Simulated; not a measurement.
Method: DFT PBE, scalar-relativistic, plane waves, PAW. All cells share a 420 eV cutoff and Γ-centred k meshes spaced at most about 0.3 Å⁻¹ (about 0.25 or finer for metals, 2π included). Spin is collinear.

Each guess is relaxed in cell and atoms at zero pressure, on a coarse mesh first where it starts far from rest and then on a converged one. The steps can't lower the symmetry of the start, but it can rise. Energies are static (0 K, no zero-point motion).

This guess for FePt (collinear spin from parallel moments) isn't its lowest structure:

```xyz
2
Lattice="2.7016 0.0000 0.0000 -1.3508 2.3396 0.0000 0.0000 0.0000 4.3399" Properties=species:S:1:pos:R:3 pbc="T T T"
Fe    1.3508    0.7799    2.1700
Pt    0.0000    1.5598    0.0000
```

Question: What does it relax into?

Answer: P-6m2 at 13.7 Å³/atom → P-6m2 at 14.1 Å³/atom. Conventional cell: a = 2.729 Å, c = 4.371 Å. Fe has 6 Pt at 2.69 Å and 6 Fe at 2.73 Å; around Pt lie 6 Fe at 2.69 Å and 6 Pt at 2.73 Å.

Space group P-6m2 (No. 187). a = 2.729 Å, b = 2.729 Å, c = 4.371 Å, α = 90.00°, β = 90.00°, γ = 120.00°
```csv
atom,site,symmetry,x,y,z
Fe,1a,-6m2,0.0000,0.0000,0.0000
Pt,1d,-6m2,0.3333,0.6667,0.5000
```

Question: How far does this end lie above the lowest form of FePt relaxed in the same way, and what is that form?

Answer: It lies 121 meV/atom above the lowest of the 5 forms computed, a structure that the Crystallography Open Database (COD) lists, of the CuAu (L1_0) type. Space group P4/mmm (No. 123), tetragonal, a = 2.729 Å, c = 3.766 Å. Fe has 8 Pt at 2.70 Å and 4 Fe at 2.73 Å; around Pt lie 8 Fe at 2.70 Å and 4 Pt at 2.73 Å. That form has 14.0 Å³/atom and no gap on its mesh, nor has the guess's end. Counting all near atoms (those within 1.25 times the shortest distance at each site), the guess's end and the lowest form both have Fe 12, Pt 12.

These runs have no spin–orbit coupling, which can matter for Pt. Another magnetic order may lie lower. Some structure types and database cells were kept out of the candidates from the start, so a known form may be missing.
